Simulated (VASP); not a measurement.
# SiRu (Pm-3m) in VASP: further runs

The runs below take SiRu through single point, with PBEsol.

Program: VASP 6.6.1. These are calculated values, not measurements. Logs are shortened: lines on timing, memory, paths and dates and some standing lists are left out, and cuts for length are marked.

## (1) The crystal as given

The structure is cubic, space group Pm-3m (No. 221). Conventional cell: a = 2.916 Å, b = 2.916 Å, c = 2.916 Å, α = 90.00°, β = 90.00°, γ = 90.00°. Around Si (site symmetry m-3m) lie 8 Ru at 2.53 Å. Ru (site symmetry m-3m) has 8 Si at 2.53 Å as nearest neighbours.

The cell comes from a database or a generator and needn't be the stable form of this composition.

## (2) Single point, PBEsol

Input file INCAR:

```
ALGO = Normal
EDIFF = 1E-6
ENCUT = 520
GGA = PS
ISIF = 2
ISMEAR = 0
LASPH = T
LCHARG = T
LELF = T
LREAL = F
LVHAR = T
LWAVE = F
NBANDS = 16
NELM = 60
PREC = Accurate
SIGMA = 0.1
```

Input file KPOINTS:

```
k-points
0
Gamma
  6 6 6
```

Input file POSCAR:

```
SiRu
1.0
    2.9161240700      0.0000000000      0.0000000000
    0.0000000000      2.9161240700      0.0000000000
    0.0000000000      0.0000000000      2.9161240700
Si Ru
1 1
Direct
    0.5000000000      0.5000000000      0.5000000000
    0.0000000000      0.0000000000      0.0000000000
```

Potentials or basis: VASP PAW PBE potentials, release 64 (Si, Ru_pv).

Command:

```bash
cat potpaw_PBE.64/Si/POTCAR potpaw_PBE.64/Ru_pv/POTCAR > POTCAR
mpirun -np 1 vasp_std > vasp.out
```

OUTCAR:

```text
EDIFF = 1E-6
   ENCUT = 520
   GGA = PS
   ISIF = 2
   ISMEAR = 0
   LASPH = T
   LREAL = F
   NELM = 60
   PREC = Accurate

 ion  position               nearest neighbor table
   1  0.500  0.500  0.500-   2 2.53   2 2.53   2 2.53   2 2.53   2 2.53   2 2.53   2 2.53   2 2.53

   2  0.000  0.000  0.000-   1 2.53   1 2.53   1 2.53   1 2.53   1 2.53   1 2.53   1 2.53   1 2.53

  LATTYP: Found a simple cubic cell.
 ALAT       =     2.9161240700

  Lattice vectors:

 A1 = (   2.9161240700,   0.0000000000,   0.0000000000)
 A2 = (   0.0000000000,   2.9161240700,   0.0000000000)
 A3 = (   0.0000000000,   0.0000000000,   2.9161240700)

Analysis of symmetry for initial positions (statically):
=====================================================================
 Subroutine PRICEL returns:
 Original cell was already a primitive cell.

 Routine SETGRP: Setting up the symmetry group for a
 simple cubic supercell.

 Subroutine GETGRP returns: Found 48 space group operations
 (whereof 48 operations were pure point group operations)
 out of a pool of 48 trial point group operations.

The static configuration has the point symmetry O_h .

Analysis of symmetry for dynamics (positions and initial velocities):
=====================================================================
 Subroutine PRICEL returns:
 Original cell was already a primitive cell.

 Routine SETGRP: Setting up the symmetry group for a
 simple cubic supercell.

 Subroutine GETGRP returns: Found 48 space group operations
 (whereof 48 operations were pure point group operations)
 out of a pool of 48 trial point group operations.

The dynamic configuration has the point symmetry O_h .

 Subroutine INISYM returns: Found 48 space group operations
 (whereof 48 operations are pure point group operations),
 and found     1 'primitive' translations

----------------------------------------------------------------------------------------

                                     Primitive cell

  volume of cell :      24.7981

  direct lattice vectors                    reciprocal lattice vectors
     2.916124070  0.000000000  0.000000000     0.342920938  0.000000000  0.000000000
     0.000000000  2.916124070  0.000000000     0.000000000  0.342920938  0.000000000
[... 78 lines left out ...]
   ENCUT  =  520.0 eV  38.22 Ry    6.18 a.u.   5.42  5.42  5.42*2*pi/ulx,y,z
   NELM   =     60;   NELMIN=  2; NELMDL= -5     # of ELM steps
   EDIFF  = 0.1E-05   stopping-criterion for ELM
   LREAL  =      F    real-space projection
   EDIFFG = 0.1E-04   stopping-criterion for IOM
   NSW    =      0    number of steps for IOM
   IBRION =     -1    ionic relax: 0-MD 1-quasi-New 2-CG
   NFREE  =      0    steps in history (QN), initial steepest desc. (CG)
   ISIF   =      2    stress and relaxation
   ISYM   =      2    0-nonsym 1-usesym 2-fastsym
   POTIM  = 0.5000    time-step for ionic-motion
   TEBEG  =    0.0;   TEEND  =   0.0 temperature during run
   PSTRESS=    0.0 pullay stress
   NELECT =      18.0000    total number of electrons
   NUPDOWN=      -1.0000    fix difference up-down
   EMIN   =  10.00;   EMAX   =-10.00  energy-range for DOS
   EFERMI =   0.00;   METHOD = LEGACY
   ISMEAR =     0;   SIGMA  =   0.10  broadening in eV -4-tet -1-fermi 0-gaus
   EFERMI_NEDOS =   21; number of points for ismear=-14 and -15
   IALGO  =     38    algorithm
   IMIX   =      4    mixing-type and parameters
     AMIX     =   0.40;   BMIX     =  1.00
     AMIX_MAG =   1.60;   BMIX_MAG =  1.00
  volume/ion in A,a.u.               =      12.40        83.67
  Fermi-wavevector in a.u.,A,eV,Ry     =   1.471272  2.780301 29.451737  2.164642
  Thomas-Fermi vector in A             =   2.586428
   LORBIT       =      0    0 simple, 1 ext, 2 COOP (PROOUT), +10 PAW based schemes
   GGA     = PS    functional components
   LHFCALC =     F    Hartree Fock is set to
   AEXX    =    0.0000 exact exchange contribution
   IVDW    =     0    specifies the selected vdW correction
   LEPSILON=     F    determine dielectric tensor
   LRPA    =     F    only Hartree local field effects (RPA)
 non-spin polarized calculation
 Gauss-broadening in eV      SIGMA  =   0.10
  energy-cutoff  :      520.00
  volume of cell :       24.80
 maximum number of plane-waves:       691
 NGX is ok and might be reduce to    24
   NGX = 11   NGY = 11   NGZ = 11

 number of electron      18.0000002 magnetization

 Free energy of the ion-electron system (eV)
  ---------------------------------------------------
  ext. energy  EPLUGINS =         0.00000000
  ---------------------------------------------------
  free energy    TOTEN  =       -17.35992708 eV

  energy without entropy =      -17.35681387  energy(sigma->0) =      -17.35837047

 E-fermi :  13.8109     XC(G=0): -13.3546

 val. band max:       13.7824249605   @ k =   0.5000   0.3333   0.3333
 cond. band min:      13.9676022260   @ k =   0.5000   0.5000   0.0000
 fundamental gap:      0.1851772655
 Fermi energy:        13.8108928552

 k-point     1 :       0.0000    0.0000    0.0000
  band No.  band energies     occupation
      1     -29.5225      2.00000
      2     -29.5225      2.00000
      3     -29.5225      2.00000
      4       0.1325      2.00000
      5       8.1353      2.00000
      6       8.1353      2.00000
[... 357 lines left out ...]
      3     -29.7325      2.00000
      4       6.2084      2.00000
      5       6.2084      2.00000
      6       6.2084      2.00000
[... 8 lines left out ...]
     15      19.8116      0.00000
     16      24.1319      0.00000

------------------------ aborting loop because EDIFF is reached ----------------------------------------

  FORCE on cell =-STRESS in cart. coord.  units (eV):
  Direction    XX          YY          ZZ          XY          YZ          ZX
  --------------------------------------------------------------------------------------
  -------------------------------------------------------------------------------------
  Total       -0.1565072     -0.1565072     -0.1565072     -0.0000000     -0.0000000      0.0000000
  in kB      -10.1117630    -10.1117630    -10.1117630     -0.0000000     -0.0000000      0.0000000
  external PRESSURE =     -10.1117630 kB  Pullay stress =       0.0000000 kB

 VOLUME and BASIS-vectors are now :
 -----------------------------------------------------------------------------
  energy-cutoff  :      520.00
  volume of cell :       24.80
      direct lattice vectors                 reciprocal lattice vectors
     2.916124070  0.000000000  0.000000000     0.342920938  0.000000000  0.000000000
     0.000000000  2.916124070  0.000000000     0.000000000  0.342920938  0.000000000
     0.000000000  0.000000000  2.916124070     0.000000000  0.000000000  0.342920938

 POSITION                                       TOTAL-FORCE (eV/Angst)
 -----------------------------------------------------------------------------------
      1.45806      1.45806      1.45806         0.000000      0.000000      0.000000
      0.00000      0.00000      0.00000         0.000000      0.000000      0.000000
 -----------------------------------------------------------------------------------
    total drift:                                0.000000      0.000000      0.000000

  FREE ENERGIE OF THE ION-ELECTRON SYSTEM (eV)
  ---------------------------------------------------
  free  energy   TOTEN  =       -17.3599270756 eV

  energy  without entropy=      -17.3568138675  energy(sigma->0) =      -17.35837047
```

OSZICAR:

```text
N       E                     dE             d eps       ncg     rms          rms(c)
DAV:   1     0.125494275449E+03    0.12549E+03   -0.10082E+04   648   0.112E+03
DAV:   2    -0.161365071761E+02   -0.14163E+03   -0.13673E+03   752   0.311E+02
DAV:   3    -0.181940795726E+02   -0.20576E+01   -0.20544E+01   736   0.396E+01
DAV:   4    -0.182030667011E+02   -0.89871E-02   -0.89847E-02   848   0.290E+00
DAV:   5    -0.182031765396E+02   -0.10984E-03   -0.10984E-03   776   0.252E-01    0.179E+01
DAV:   6    -0.174803119574E+02    0.72286E+00   -0.29360E+00   696   0.187E+01    0.410E+00
DAV:   7    -0.173877285308E+02    0.92583E-01   -0.33973E-01   696   0.620E+00    0.386E+00
DAV:   8    -0.173604724336E+02    0.27256E-01   -0.60833E-02   704   0.226E+00    0.313E-01
DAV:   9    -0.173599623494E+02    0.51008E-03   -0.12359E-03   808   0.381E-01    0.217E-01
DAV:  10    -0.173599349985E+02    0.27351E-04   -0.21769E-04   720   0.159E-01    0.244E-02
DAV:  11    -0.173599277552E+02    0.72433E-05   -0.20003E-05   728   0.516E-02    0.829E-03
DAV:  12    -0.173599270756E+02    0.67954E-06   -0.38191E-07   488   0.609E-03
   1 F= -.17359927E+02 E0= -.17358370E+02  d E =-.311321E-02
```

stdout:

```text
POSCAR found type information on POSCAR SiRu
 POSCAR found :  2 types and       2 ions
 scaLAPACK will be used
 -----------------------------------------------------------------------------
|                                                                             |
|                                                                             |
|     You enforced a specific xc type in the INCAR file but a different       |
|     I HOPE YOU KNOW WHAT YOU ARE DOING!                                     |
|                                                                             |
 -----------------------------------------------------------------------------

 LDA part: xc-table for (Slater+PW92), standard interpolation
 POSCAR, INCAR and KPOINTS ok, starting setup
 FFT: planning ... GRIDC
 FFT: planning ... GRID_SOFT
 FFT: planning ... GRID
 WAVECAR not read
 entering main loop
```

It took 5.6 s on 1 thread of AMD EPYC 9R45 (Zen 5), shared host; peak memory 0.1 GiB.

Results:

- Free energy: -17.3599 eV
- Pressure: -1.0 GPa
- Band gap on the k mesh: none (metal or under the smearing width)

Caveat: the PAW data sets were made with another functional, which shifts forces and pressure a little.

## (3) Single point, PBEsol (one atom moved)

Input file INCAR:

```
PREC = Accurate ; ENCUT = 520
EDIFF = 1E-6 ; ISMEAR = 0
SIGMA = 0.1 ; LREAL = F
LASPH = T ; NELM = 100
ALGO = Fast ; ISIF = 2
LWAVE = F ; LCHARG = F
GGA = PS ; NBANDS = 16
```

Input file KPOINTS:

```
regular mesh
0
Gamma
  12 12 12
```

Edit POSCAR of step 2 so:

```diff
@@ -8,3 +8,3 @@
 Direct
-    0.5000000000      0.5000000000      0.5000000000
+    0.4763315969      0.4943589506      0.5189875323
     0.0000000000      0.0000000000      0.0000000000
```

Potentials or basis: VASP PAW PBE potentials, release 64 (Si, Ru_pv).

Command:

```bash
cat potpaw_PBE.64/Si/POTCAR potpaw_PBE.64/Ru_pv/POTCAR > POTCAR
mpirun -np 1 vasp_std > vasp.out
```

It took 81 s on 1 thread of Intel Xeon 6975P-C (Granite Rapids), shared host; peak memory 0.42 GiB.

It converged, with:

| Item | Value |
| --- | --- |
| Free energy | -17.3274 eV |
| Pressure | -0.9 GPa |
| Largest force | 0.418 eV/Å |
| Band gap on the k mesh | none (metal or under the smearing width) |

Forces in eV/Å, atoms in the order of the input:
```
Si   0.320  0.078 -0.258
Ru  -0.320 -0.078  0.258
```

Stress tensor (GPa, compression positive):
```
-1.00  0.31 -1.02
 0.31 -0.80 -0.25
-1.02 -0.25 -0.93
```

Levels at points of the mesh, in eV from the Fermi level:
| k point | band 7 | band 8 | band 9 | band 10 | band 11 | band 12 |
| --- | --- | --- | --- | --- | --- | --- |
| (0.00, 0.00, 0.00) | -0.97 | -0.94 | -0.92 | 2.63 | 2.64 | 2.66 |
| (0.50, 0.00, 0.00) | -3.38 | -3.37 | -0.60 | 1.15 | 5.38 | 8.77 |
| (0.00, 0.50, 0.00) | -3.39 | -3.37 | -0.60 | 1.14 | 5.34 | 8.76 |
| (0.00, 0.00, 0.50) | -3.39 | -3.36 | -0.60 | 1.14 | 5.37 | 8.78 |
| (0.50, 0.50, 0.00) | -4.21 | -2.53 | -2.51 | 0.64 | 3.27 | 4.40 |
| (0.00, 0.50, 0.50) | -4.24 | -2.51 | -2.50 | 0.64 | 3.26 | 4.39 |
| (0.50, 0.00, 0.50) | -4.16 | -2.56 | -2.52 | 0.64 | 3.29 | 4.40 |
| (0.50, 0.50, 0.50) | -3.20 | 0.75 | 0.75 | 2.71 | 2.72 | 2.74 |

Caveat: the PAW data sets were made with another functional, which shifts forces and pressure a little.

## (4) Single point, PBEsol (one atom moved)

Input file INCAR:

```
SYSTEM = SiRu
PREC = Accurate
ENCUT = 520
EDIFF = 1E-7
ISMEAR = 0
SIGMA = 0.1
LREAL = .False.
LASPH = .True.
NELM = 100
ALGO = Fast
ISIF = 2
LWAVE = .False.
LCHARG = .False.
GGA = PS
NBANDS = 16
```

Input file KPOINTS:

```
Automatic mesh
0
Gamma
  12 12 12
  0 0 0
```

Input file POSCAR:

```
SiRu
1.0
    2.9161240700      0.0000000000      0.0000000000
    0.0000000000      2.9161240700      0.0000000000
    0.0000000000      0.0000000000      2.9161240700
Si Ru
1 1
Direct
    0.5000000000      0.5000000000      0.5000000000
   -0.1164388043      0.0387157738      0.0384688708
```

Command:

```bash
cat potpaw_PBE.64/Si/POTCAR potpaw_PBE.64/Ru_pv/POTCAR > POTCAR
mpirun -np 1 vasp_std > vasp.out
```

It took 2.1 min on 1 thread of Intel Xeon 6975P-C (Granite Rapids), shared host; peak memory 0.42 GiB.

The run converged. Its results:

| Quantity | Value |
| --- | --- |
| Free energy | -16.9189 eV |
| Pressure | 12.3 GPa |
| Largest force | 2.821 eV/Å |
| Band gap on the k mesh | none (metal or under the smearing width) |

Forces on the atoms (eV/Å):
```
Si  -2.335  1.122  1.116
Ru   2.335 -1.122 -1.116
```

Stress tensor (GPa, compression positive):
```
 8.50 -9.77 -9.71
-9.77 14.21  4.57
-9.71  4.57 14.23
```

Levels at points of the mesh, in eV from the Fermi level:
```tsv
k point	band 7	band 8	band 9	band 10	band 11	band 12
(0.00, 0.00, 0.00)	-1.63	-1.21	-1.10	2.87	2.88	3.28
(0.50, 0.00, 0.00)	-3.54	-3.45	-1.08	1.14	5.59	7.86
(0.00, 0.50, 0.00)	-3.90	-3.35	-0.88	0.87	4.64	7.92
(0.00, 0.00, 0.50)	-3.90	-3.35	-0.88	0.86	4.64	7.92
(0.50, 0.50, 0.00)	-3.61	-3.12	-2.58	0.42	2.86	4.30
(0.00, 0.50, 0.50)	-4.26	-2.26	-2.17	0.37	2.54	4.07
(0.50, 0.00, 0.50)	-3.61	-3.11	-2.58	0.42	2.86	4.30
(0.50, 0.50, 0.50)	-3.04	0.48	0.56	2.20	2.25	2.87
```

Caveat: the PAW data sets were made with another functional, which shifts forces and pressure a little.
